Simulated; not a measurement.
A relaxation computed with an electronic-structure code, from input to last step.

```yaml
crystal:
  lattice:
    - [1.8167941123, -4.9168381657, 0.0]
    - [1.8167941123, 4.9168381657, 0.0]
    - [0.0, 0.0, 3.923766353]
  atoms:
    - { symbol: Ni, position: [0.5775769983, 0.4224230017, 0.25] }
    - { symbol: Ni, position: [0.4224230017, 0.5775769983, 0.75] }
    - { symbol: Bi, position: [0.8589508992, 0.1410491008, 0.25] }
    - { symbol: Bi, position: [0.1410491008, 0.8589508992, 0.75] }
basis:
  ecutwfc: 420
kpoints:
  mp_grid: { grid: [12, 12, 10] }
hamiltonian:
  xc: pbe
scf:
  occupations: { method: gaussian, width: 0.1 }
output:
  forces: true
  stress: true
  eigenvalues: true
relax:
  adjacent_minimum: "off"
  f_tol: 0.01
  max_steps: 30
  cell: { stress_tol: 0.1, fix: [volume] }
```

```bash
dft run input.yaml --threads 1 --pin off --max-ram 2560MiB --backend cpu --events-out ev --progress --plain --runs-dir out
```

Theory: DFT PBE, scalar-relativistic, plane waves, PAW.

The volume is held at 0.91 times that of the relaxed cell.

Of 5 frames 4 are shown, positions in Å and forces in eV/Å; the SCF threshold varies from step to step. Steps run on the plane waves of an earlier cell, with a Pulay correction in the pressure. The basis is chosen afresh for the last frame, the zero of the energies, and at times for earlier ones too; energy and pressure step there, also at an unchanged geometry. The mark taken_back stands on steps that the optimiser undid. Spin polarisation was left out; whether the Ni atoms would carry moments isn't shown by this run.

```xyz
4
Lattice="1.8168 -4.9168 0.0000 1.8168 4.9168 0.0000 0.0000 0.0000 3.9238" Properties=species:S:1:pos:R:3:forces:R:3 pbc="T T T" step=1 free_energy_over_end_meV_per_atom=0.21 pressure_GPa=10.77
Ni    1.8168   -0.7629    0.9809    0.0000   -0.0713    0.0000
Ni    1.8168    0.7629    2.9428    0.0000    0.0713    0.0000
Bi    1.8168   -3.5298    0.9809    0.0000    0.0642    0.0000
Bi    1.8168    3.5298    2.9428    0.0000   -0.0642    0.0000
4
Lattice="1.8120 -4.9243 0.0000 1.8120 4.9243 0.0000 0.0000 0.0000 3.9281" Properties=species:S:1:pos:R:3:forces:R:3 pbc="T T T" step=2 free_energy_over_end_meV_per_atom=0.55 pressure_GPa=10.61 taken_back
Ni    1.8120   -0.7652    0.9820    0.0000   -0.0283    0.0000
Ni    1.8120    0.7652    2.9461    0.0000    0.0283    0.0000
Bi    1.8120   -3.5181    0.9820    0.0000   -0.1520    0.0000
Bi    1.8120    3.5181    2.9461    0.0000    0.1520    0.0000
4
Lattice="1.8141 -4.9194 0.0000 1.8141 4.9194 0.0000 0.0000 0.0000 3.9276" Properties=species:S:1:pos:R:3:forces:R:3 pbc="T T T" step=3 free_energy_over_end_meV_per_atom=0.02 pressure_GPa=10.68
Ni    1.8141   -0.7674    0.9819    0.0000   -0.0270    0.0000
Ni    1.8141    0.7674    2.9457    0.0000    0.0270    0.0000
Bi    1.8141   -3.5270    0.9819    0.0000   -0.0026    0.0000
Bi    1.8141    3.5270    2.9457    0.0000    0.0026    0.0000
4
Lattice="1.8150 -4.9219 0.0000 1.8150 4.9219 0.0000 0.0000 0.0000 3.9235" Properties=species:S:1:pos:R:3:forces:R:3 pbc="T T T" step=5 free_energy_over_end_meV_per_atom=0.00 pressure_GPa=10.65
Ni    1.8150   -0.7718    0.9809    0.0000    0.0026    0.0000
Ni    1.8150    0.7718    2.9426    0.0000   -0.0026    0.0000
Bi    1.8150   -3.5293    0.9809    0.0000   -0.0012    0.0000
Bi    1.8150    3.5293    2.9426    0.0000    0.0012    0.0000
```

It took 2.7 min on 1 thread of Arm Neoverse V2 (shared host), peak memory 0.75 GiB.

Spin–orbit coupling is left out, which can shift energies with elements as heavy as these.